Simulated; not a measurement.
# C (Graphite 3R): how the settings move a relaxation

Question: which choices in the input matter for C (Graphite 3R)?

Computed with an electronic-structure code (reference: DFT, PBEsol, PAW with the program's default frozen-core files, scalar-relativistic; relaxation of atoms, unless a step's input says otherwise).

### 1 The starting structure

Symmetry: R-3m, No. 166, trigonal system. Conventional cell: a = 2.475 Å, b = 2.475 Å, c = 10.882 Å, α = 90.00°, β = 90.00°, γ = 120.00°. C (site symmetry 3m) is surrounded by 3 C at 1.43 Å.

Structure file:

```
CELL_PARAMETERS angstrom
1.23760 0.71453 3.62736
-1.23760 0.71453 3.62736
0.00000 -1.42905 3.62736
ATOMIC_POSITIONS crystal
C 0.83336 0.83336 0.83336
C 0.16664 0.16664 0.16664
```

### 2 Reference

input.yaml

```yaml
crystal:
  lattice:
    - [1.23759658682, 0.71452672255, 3.62736346814]
    - [-1.23759658682, 0.71452672255, 3.62736346814]
    - [0.0, -1.42905344509, 3.62736346814]
  atoms:
    - { symbol: C, position: [0.833359418164, 0.833359418164, 0.833359418164] }
    - { symbol: C, position: [0.166640581836, 0.166640581836, 0.166640581836] }
kpoints:
  mp_grid: { grid: [10, 10, 10] }
scf:
  occupations: { method: fixed }
hamiltonian:
  xc: pbesol
  pseudopotentials: { kind: paw }
relax:
  f_tol: 0.002
  max_steps: 80
output:
  forces: true
  stress: true
```

The run is started by

```console
dft run input.yaml --threads 1 --pin off --max-ram 3072MiB --backend cpu --events-out ev --progress --plain --runs-dir out
```

### 3 Changed: xc r2scan

Changes to input.yaml since step 2:

```diff
@@ -13,3 +13,3 @@
 hamiltonian:
-  xc: pbesol
+  xc: r2scan
   pseudopotentials: { kind: paw }
@@ -21 +21,5 @@
   stress: true
+  write_density: true
+  write_potential: true
+  elf: true
+  volumetric_format: npy
```

Before running it: what results should come out? Wanted: for each run, ending; energy change; pressure; gap; force.

The runs gave:

| run | ending | energy change | pressure (GPa) | gap (eV) | force (eV/Å) | cycles | time |
| --- | --- | --- | --- | --- | --- | --- | --- |
| reference | converged | - | -5.0 | 1.47 | 0.00 | 11 | 2.1 s |
| 1: xc r2scan | converged | not comparable | -6.1 | 1.57 | 0.00 | 14 | 9.1 s |

Times don't compare one to one where runs were asked for different outputs or read a saved state (see the inputs); cycles may leave out searches for a lower state.

**Reading.** A change of functional puts the total energy on another scale; the pressure goes from -5.0 to -6.1 GPa and the gap on the mesh goes from 1.47 to 1.57 eV. Meta-GGAs of this kind usually give somewhat wider gaps than GGAs. Symmetry fixes the atoms and the cell is held, so no setting can move this relaxation. 

The gaps are Kohn-Sham values of a semilocal functional, not quasiparticle or optical gaps. Such gaps usually fall short of the measured ones. The cell is layered and no dispersion term is used, so the spacing and stiffness across the layers are uncertain.

**Sources of the measured values.**

Fullerene $\mathrm{C_{60}}$: measured properties of the molecular solid

The space group $R\bar{3}m$ belongs to the rhombohedral polymer of $\mathrm{C_{60}}$, but the values below describe unpolymerised molecules, whose pure solid is face-centred cubic at room temperature. The Raman pentagon-pinch mode shows this for the films in which it was measured, since in the polymer it lies roughly $60\ \mathrm{cm^{-1}}$ lower.

That mode, $A_g(2)$, was found at $1465\ \mathrm{cm^{-1}}$ in a 160 nm film on Si(100), with 514.5 nm excitation [3], and at $1468\ \mathrm{cm^{-1}}$ in a film between gold mirrors, where tuning the cavity enhanced it selectively [4]. Calibration or laser heating could account for the difference. The cavity spectra also gave the lowest $H_g$ mode at $270\ \mathrm{cm^{-1}}$ and the breathing mode $A_g(1)$ at $495\ \mathrm{cm^{-1}}$ [4]. All three were measured at room temperature. Anharmonicity places the observed pinch mode below its harmonic frequency, by roughly 1 to 2%.

Neutral $\mathrm{C_{60}}$ segregated within nominal $\mathrm{Na_2C_{60}}$ absorbs in the infrared at $1428\ \mathrm{cm^{-1}}$, the $T_{1u}(4)$ mode, at room temperature [2]. In the same material, a $^{13}\mathrm{C}$ NMR line at 143 ppm relative to TMS, which appeared with a repetition time of 250 s, was assigned to the neutral molecules [2].

The optical absorption edge of an unirradiated 230 nm film on quartz gave a gap of 1.97 eV; reported gaps run from about 1.5 eV in highly crystalline films to 2.3 eV in highly disordered ones [3]. Two-photon photoemission from a film on graphite gave a HOMO–LUMO separation of 2.9 eV, read from peak to peak for the outermost layer and dependent on the assignment of one peak to the LUMO of the neutral molecule [1]. The paper holds that it exceeds the bulk gap because surface molecules have fewer neighbours, but the bulk gap it cites was taken from thresholds, not peaks [1]; peak-to-peak separations from direct and inverse photoemission are larger, roughly 3.5 eV. The optical and transport gaps are different quantities: electron–hole attraction lowers the optical gap below the transport gap. Photoelectron spectroscopy put the HOMO onset 1.8 eV below the Fermi level on graphite [1].

The C 1s binding energy was 284.6 eV in air-exposed powder pressed into a pellet [5], and 285.0 eV for the fitted $sp^2$ component of a partly surface-oxidised powder [6]. Energy referencing and peak fitting may both contribute to the difference. In X-ray absorption by free-standing crystallites, the last $\pi^*$ peak lies at 288.5 eV, assigned to an $a_g$ orbital with the help of calculation [5].

Sources

[1] "Direct observation of photocarrier electron dynamics in C60 films on graphite by time-resolved two-photon photoemission" (2016, doi:10.1038/srep35853)
[2] "Phase segregation on the nanoscale in Na2C60" (2006, arXiv:cond-mat/0607245)
[3] "Swift Heavy Ion Induced Modification Studies of C60 Thin Films" (2002, arXiv:cond-mat/0207602)
[4] "Microcavity Enhanced Raman Spectroscopy of Fullerene C60 Bucky Balls" (2020, doi:10.3390/s20051470)
[5] "Spectromicroscopy of C60 and azafullerene C59N: Identifying surface adsorbed water" (2016, doi:10.1038/srep35605)
[6] "Fullerene Rosette: Two-Dimensional Interactive Nanoarchitectonics and Selective Vapor Sensing" (2022, doi:10.3390/ijms23105454)

Of two timed runs behind this (inputs of 2 atoms), the shorter took 2.1 s of wall time and the longer 9.1 s, on one thread of Arm Neoverse V2. Among them: PBEsol relaxation, 2.1 s. The hosts were shared, and the program was a development build.
